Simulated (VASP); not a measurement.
Runs of VASP 6.6.1 on Al15VN16 (a cell with a defect). The cell holds a defect, 32 atoms: a = 6.220 Å, b = 6.220 Å, c = 9.960 Å, α = 90.00°, β = 90.00°, γ = 120.00°. 

```tsv
task	spin	fixed moment (μB)	cell	mesh quality	gap on the mesh (eV)	moment (μB)	largest force (eV/Å)
single point	collinear, ferromagnetic start	-	as given	not flagged	1.81	2.00	2.06
single point	off	-	as given	coarse	none	-	1.57
single point	collinear, ferromagnetic start	2	as given	coarse	-	2.00	2.06
relaxation of the atoms	collinear, ferromagnetic start	-	atoms relaxed	not flagged	(a)	2.00	0.02
single point	collinear, zero start	0	as given	coarse	-	0.00	1.57
```

Alike in all rows: level PBEsol+U; potentials or basis VASP PAW PBE potentials, release 64 (V_sv, Al, N); V d U = 3 eV; k mesh 3 × 3 × 2; cutoff (eV) 450; smearing gaussian 0.03 eV.

Problem. Fill in the values left out.

Solution. (a) 2.10.

Caveats: some runs use coarse meshes; the PAW data sets were made with another functional, which shifts forces and pressure a little; the total moment is fixed, so each spin has its own Fermi level (some runs); U without spin polarisation on a metal has little footing (some runs).

A k mesh can miss the band edges.

A gap of «none» marks a metal or a gap under the smearing width.

Wall time of the runs with 32 atoms in the input: PBEsol+U single point (4 runs), 8.3 to 14 min each; PBEsol+U relaxation, 40 min. They ran on one MPI rank of Intel Xeon Platinum 8559C (Emerald Rapids). Launch command: `mpirun -np 1 vasp_std > vasp.out`. Each time covers all that its run computed. The hosts were shared with other jobs, which can slow a run.
